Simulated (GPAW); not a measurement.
Runs of GPAW 26.7.0 on CdSe (Cadmoselite). The structure is hexagonal, space group P6_3mc (No. 186). The conventional cell has a = 4.300 Å, b = 4.300 Å, c = 7.020 Å, α = 90.00°, β = 90.00°, γ = 120.00°. Cd (site symmetry 3m) has 4 Se at 2.61 to 2.70 Å as nearest neighbours. Se (site symmetry 3m) has 4 Cd at 2.61 to 2.70 Å as nearest neighbours. 

```csv
task,level,potentials or basis,spin,cell,k mesh,cutoff (eV),maxiter,optimizer,fmax,max steps,eigensolver,grid spacing,other keys,gap on the mesh (eV),pressure (GPa),relaxed volume (Å³/atom),largest force (eV/Å)
relaxation of cell and atoms,RPBE+D3,"the program's PAW data sets (release 1.2.1) made for this functional, pw",off,relaxed,5 × 5 × 3,600,150,BFGS,0.02 eV/Å,100,-,-,-,0.78,0.0,29.05,0.01
relaxation of cell and atoms,BLYP+D3,"PAW data sets generated in the run's folder for this functional, pw",off,relaxed,5 × 5 × 3,600,150,BFGS,0.02 eV/Å,40,davidson,-,-,0.55,0.0,28.68,0.01
band structure,PBEsol,"PAW data sets generated in the run's folder for this functional, pw",off,as given,7 × 7 × 4,600,150,-,-,-,-,-,-,0.57,0.0,-,0.27
band structure,SOGGA,"PAW data sets generated in the run's folder for this functional, pw","SOC, no magnetisation",as given,5 × 5 × 3,600,150,-,-,-,-,-,-,0.43,-0.1,-,0.27
relaxation of cell and atoms,TPSS+D4,"GPAW PAW data sets (gpaw-data 1.2.1), pw",off,relaxed,5 × 5 × 3,600,150,FIRE,0.02 eV/Å,40,davidson,-,-,(d),0.0,(a),-
band structure,C09-vdW,"GPAW PAW data sets (gpaw-data 1.2.1), pw","SOC, no magnetisation",as given,5 × 5 × 3,600,150,-,-,-,-,-,-,0.46,-,-,0.29
relaxation of cell and atoms,revPBE+D3,"the program's PAW data sets (release 1.2.1) made for this functional, pw",off,relaxed to 2 GPa,5 × 5 × 3,600,150,LBFGS,0.01 eV/Å,40,-,-,-,0.89,2.0,-,-
single point,PBE,"GPAW PAW data sets (gpaw-data 1.2.1), pw",off,as given,5 × 5 × 3,600,80,-,-,-,-,-,"several, not listed",0.69,(b),-,0.28
band structure,vdW-DF,"GPAW PAW data sets (gpaw-data 1.2.1), pw","SOC, no magnetisation",as given,5 × 5 × 3,600,150,-,-,-,-,-,-,0.65,-,-,0.32
band structure,AM05,"PAW data sets generated in the run's folder for this functional, pw","SOC, no magnetisation",as given,5 × 5 × 3,600,150,-,-,-,-,-,-,0.55,0.5,-,0.26
single point,PBE,"GPAW PAW data sets (gpaw-data 1.2.1), pw",off,as given,6 × 6 × 3,450,120,-,-,-,-,-,-,(c),2.0,-,0.28
```

Alike in all rows: smearing fermi-dirac 0.05 eV.

Q: Fill in the values left out.

A: (a) 27.85; (b) 2.8; (c) 0.70; (d) 0.90.

Caveats: the real-space grid changes only in steps as the cell moves (some runs); spin-orbit coupling was added after a scalar SCF, so levels and gaps hold it while energy, forces, pressure and moments don't (some runs); this program's spin-orbit splittings come out too wide for heavy elements (some runs); the PAW data sets were made with another functional, which shifts forces and pressure a little (some runs); the cutoff is short for stress and forces, so pressures can be off by a GPa or more (some runs).

A k mesh can miss the band edges, and rows without SOC leave out spin-orbit coupling on Cd, Se.

Time and hardware: 11 timed runs behind this (inputs of 4 atoms) took 13 s to 13 min of wall time each (median 84 s), on one thread of various AMD EPYC, Arm Neoverse and Intel Xeon processors. For example: PBE single point (2 runs), 13 to 16 s each; AM05 band structure, 73 s; vdW-DF band structure, 84 s; RPBE+D3 cell relaxation, 86 s; revPBE+D3 cell relaxation, 95 s; TPSS+D4 cell relaxation, 13 min. The times give a sense of scale, and aren't a controlled comparison. The hosts were shared with other jobs, which can slow a run.
